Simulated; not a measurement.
**Calculated ¹⁷O NMR of the central transition for YVO4**

Cell: a structure deposited in the COD, ions relaxed with PBE at fixed cell.

```cif
data_YVO4
_symmetry_space_group_name_H-M 'I4_1/amd:1'
_symmetry_Int_Tables_number 141
_cell_length_a 7.1183
_cell_length_b 7.1183
_cell_length_c 6.2893
_cell_angle_alpha 90.000
_cell_angle_beta 90.000
_cell_angle_gamma 90.000
loop_
_atom_site_label
_atom_site_type_symbol
_atom_site_symmetry_multiplicity
_atom_site_Wyckoff_symbol
_atom_site_fract_x
_atom_site_fract_y
_atom_site_fract_z
Y Y 4 a 0.0000 0.5000 0.2500
V V 4 b 0.0000 0.0000 0.5000
O O 16 h 0.0000 0.1851 0.3260
```

One atom of each set is listed; the run and its k-mesh use a cell of 12 atoms with edges of 5.93, 5.93, 5.93 Å.

Computed with an electronic-structure code: DFT, PBE, plane waves and PAW, scalar-relativistic, 420 eV cutoff, Γ-centred 5×5×5 k-points, Fermi–Dirac smearing 0.02 eV.

¹⁷O has I = 5/2 and Q = -25.58 mb (Pyykkö 2018); at 9.4 T its Larmor frequency is ν₀ = 54.3 MHz. Only the quadrupole interaction is simulated: positions count from each site's isotropic chemical shift, and J coupling is left out, as are shift anisotropy and dipolar coupling, which fast spinning averages.

Simulated pattern of one O site (fast magic-angle spinning, Gaussian broadening 0.02 kHz):

| offset (kHz) | height |
| --- | --- |
| -0.4116 | 0 |
| -0.4004 | 1 |
| -0.3892 | 6 |
| -0.3780 | 13 |
| -0.3668 | 16 |
| -0.3556 | 16 |
| -0.3444 | 17 |
| -0.3332 | 17 |
| -0.3220 | 18 |
| -0.3108 | 19 |
| -0.2996 | 20 |
| -0.2884 | 21 |
| -0.2772 | 22 |
| -0.2660 | 23 |
| -0.2548 | 24 |
| -0.2436 | 26 |
| -0.2324 | 32 |
| -0.2212 | 49 |
| -0.2099 | 72 |
| -0.1987 | 93 |
| -0.1875 | 100 |
| -0.1763 | 81 |
| -0.1651 | 63 |
| -0.1539 | 54 |
| -0.1427 | 47 |
| -0.1315 | 43 |
| -0.1203 | 40 |
| -0.1091 | 37 |
| -0.0979 | 35 |
| -0.0867 | 33 |
| -0.0755 | 31 |
| -0.0643 | 29 |
| -0.0531 | 28 |
| -0.0419 | 27 |
| -0.0307 | 26 |
| -0.0195 | 25 |
| -0.0083 | 20 |
| 0.0029 | 9 |
| 0.0141 | 1 |
| 0.0253 | 0 |

(1) Which |C_Q| and η does the pattern imply?

Results:

(1) The pattern spans 0.388 kHz before broadening and its centre of gravity is at -0.177 kHz, which fixes P_Q; the places of the horns and steps fix η. That gives P_Q = 1.27 MHz, |C_Q| = 1.10 MHz and η = 0.99. The sign of C_Q can't be read from the pattern.

The relaxation (3 steps) took 25 s of wall time (25 s of CPU time) and 0.55 GiB at its peak, on 1 thread of Arm Neoverse V2 (aarch64; 8 cores open to the job, memory cap 2.5 GiB, no GPU), a shared host with a load of 0.3 a core.
